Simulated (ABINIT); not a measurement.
A run of ABINIT 10.8.3 (patched build):

The input run.abi:

```
pp_dirpath "./"
pseudos "Sn.upf, S.upf"

acell 3*1.0 Angstrom
rprim
     0.0000000000     2.9000000000     2.9000000000
     2.9000000000     0.0000000000     2.9000000000
     2.9000000000     2.9000000000     0.0000000000
ntypat 2
znucl 50 16
natom 2
typat 1 2
xcart
     2.9000000000     2.9000000000     2.9000000000
     0.0000000000     0.0000000000     0.0000000000 Angstrom

ecut 35.0

kptopt 1
ngkpt 6 6 6
nshiftk 1
shiftk 0.0 0.0 0.0

ixc 11

nband 14
occopt 3
tsmear 0.05 eV

nstep 100
tolvrs 1.0e-10

iomode 3
prtwf 0
prtden 0
prteig 0
prtebands 0
enunit 1
```

Potentials or basis: PseudoDojo NC SR PBE v0.4.1 standard.

Launch:

```bash
$ mpirun --bind-to none -np 4 abinit run.abi > log 2>&1
```

Hardware: 4 MPI ranks on Arm Neoverse V1, with other jobs on the host.

**Question.** Estimate the wall time of this run.

**Answer.** It took 9.1 s on 4 MPI ranks on Arm Neoverse V1 (shared host), peak memory 0.32 GiB a rank. Counts: scf iterations 10, mpi ranks 4, k points 16, bands 14, plane waves 3278.
